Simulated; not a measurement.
AgI (P4/nmm) from a database structure, relaxed with r2SCAN+rVV10, was run in a plane-wave code under altered settings. All numbers are computed, without spin polarisation but where a row says otherwise.

```yaml
crystal:
  lattice:
    - [4.39533, 0.00000, 0.00000]
    - [0.00000, 4.39533, 0.00000]
    - [0.00000, 0.00000, 6.43139]
  atoms:
    - { symbol: Ag, position: [0.00000, 0.00000, 0.00000] }
    - { symbol: Ag, position: [0.50000, 0.50000, 0.00000] }
    - { symbol: I, position: [0.00000, 0.50000, 0.70862] }
    - { symbol: I, position: [0.50000, 0.00000, 0.29138] }
```

The base run's other keys:
```yaml
kpoints:
  mp_grid: { grid: [4, 4, 2] }
hamiltonian:
  xc: hse06
scf:
  occupations: { method: fixed }
  n_extra_bands: 5
```

It takes 17 iterations with 2445 plane waves at 420 eV and 12 k points, and leaves a mean stress of +1.50 GPa. The gap over this mesh is 2.379 eV. It ran on 4 threads of Arm Neoverse N1 (shared host).

Outcomes, with energy and stress as changes against the base:
```csv
setting,outcome,ΔF (meV/atom),Δ mean stress (GPa),gap on the mesh (eV),iterations,wall time
"PBE hybrid, exx coeff 0.2, omega 0.5 1/Å",converged,–,+0.3,1.783,14,38 s
"PBE hybrid, exx coeff 0.75, omega 0.1 1/Å",converged,–,-0.5,5.636,24,56 s
"PBE hybrid, exx coeff 0.5, omega 0.1 1/Å",converged,–,-0.3,4.133,20,48 s
"PBE hybrid, exx coeff -0.2, omega 0.5 1/Å",refused,–,–,–,–,0.04 s
scf.eigensolver.kind: dense,cut off,–,–,–,3,2.7 min
```
A dash marks a value that wasn't obtained or can't be compared. «Cut off» means the job's short time limit, which needn't be the setting's fault. Stress is positive in compression. The base took 42 s. The base's mesh is coarse for a hybrid, so its own values aren't converged.

- PBE hybrid, exx coeff 0.2, omega 0.5 1/Å. That is 20 % exact exchange, screened with ω = 0.5 1/Å, against HSE06's 25 % screened at 0.208 1/Å. The mean stress moves by +0.3 GPa and the gap on the mesh by -0.596 eV (to 1.783). Totals of different functionals aren't comparable.
- PBE hybrid, exx coeff 0.75, omega 0.1 1/Å. That is 75 % exact exchange, screened with ω = 0.1 1/Å, against HSE06's 25 % screened at 0.208 1/Å. The mean stress moves by -0.5 GPa (single components by up to 1.2) and the gap on the mesh by +3.258 eV (to 5.636). Totals of different functionals aren't comparable. The program warns that on this mesh the truncation of the exchange isn't bounded, so part of the change can be an error of the mesh.
- PBE hybrid, exx coeff 0.5, omega 0.1 1/Å. That is 50 % exact exchange, screened with ω = 0.1 1/Å, against HSE06's 25 % screened at 0.208 1/Å. The mean stress moves by -0.3 GPa and the gap on the mesh by +1.755 eV (to 4.133). Totals of different functionals aren't comparable. The program warns that on this mesh the truncation of the exchange isn't bounded, so part of the change can be an error of the mesh.
- PBE hybrid, exx coeff -0.2, omega 0.5 1/Å. The input is refused before any iteration. Error: invalid value for `hamiltonian.xc.exx.coeff`: must be finite and in (0, 1]; got -0.2
- scf.eigensolver.kind: dense. The run had no result when its short time limit came, after 3 iterations (the base needs 17).

Spin-orbit coupling is left out, which matters wherever the heavy atoms make up the band edges.

The program warns that its thresholds are loose for a hybrid's stress.

The meshes of the hybrids are coarse, so their gaps aren't converged to the digits shown.
